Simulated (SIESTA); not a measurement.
# LiPt under changes of volume

One of the cells (13.891 Å³/atom); the others are scaled copies at fixed shape and fractional positions:

```xyz
2
Lattice="2.7461 0.0000 0.0000 -1.3730 2.3782 0.0000 0.0000 0.0000 4.2540" Properties=species:S:1:pos:R:3 pbc="T T T"
Pt    1.3730    0.7927    0.0000
Li    0.0000    0.0000    2.1270
```

| Item | Value |
| --- | --- |
| Program | SIESTA 5.4.2 |
| Functional | PBE |
| Potentials or basis | PseudoDojo 0.4 standard (PBE files) |
| Basis | DZP (energy shift 0.003 Ry; two zetas on semicore shells) |
| Grid cutoff | 800 Ry |
| Energy shift | 0.003 Ry |
| k mesh | 11 × 11 × 6 |
| Occupations | fermi-dirac, width 0.05 eV |
| Spin | no spin polarisation |

| volume (Å³/atom) | energy over the lowest point (meV/atom) | pressure (GPa) |
| --- | --- | --- |
| 12.801 | ? | ? |
| 13.073 | 40.83 | 12.5 |
| 13.346 | 22.46 | 9.1 |
| 13.891 | 2.43 | 2.7 |
| 14.163 | 0.00 | 0.1 |
| 14.435 | 1.58 | -2.0 |

**Question.** What does the run at 12.801 Å³/atom give?

**Answer.** Energy over the lowest point 65.67 meV/atom; pressure 16.7 GPa.

Worked out: A Birch-Murnaghan fit of order 3 (a polynomial in V^(-2/3)) to the other rows has its minimum at 14.19 Å³/atom with B0 = V·E''(V) = 130 GPa and B' = 4.2 at fixed shape and positions, which overstates the stiffness. It gives 65.60 meV/atom at 12.801 Å³/atom, against the run's 65.67, and -dE/dV = 16.6 GPa, against 16.7.

Energies are extrapolated to zero smearing.

Caveats: short orbitals over semicore shells can move pressures by several GPa; the basis of atomic orbitals isn't converged, which shifts pressures, moduli and gaps.

Run times: 6 timed runs behind this (PBE single point; inputs of 2 atoms) took 78 s to 1.9 min of wall time each (median 96 s), on one thread of AMD EPYC 7R43 (Zen 3). Launch command of the longest: `siesta < LiPt.fdf > LiPt.out 2>&1`. The hosts were shared with other jobs, which can slow a run.
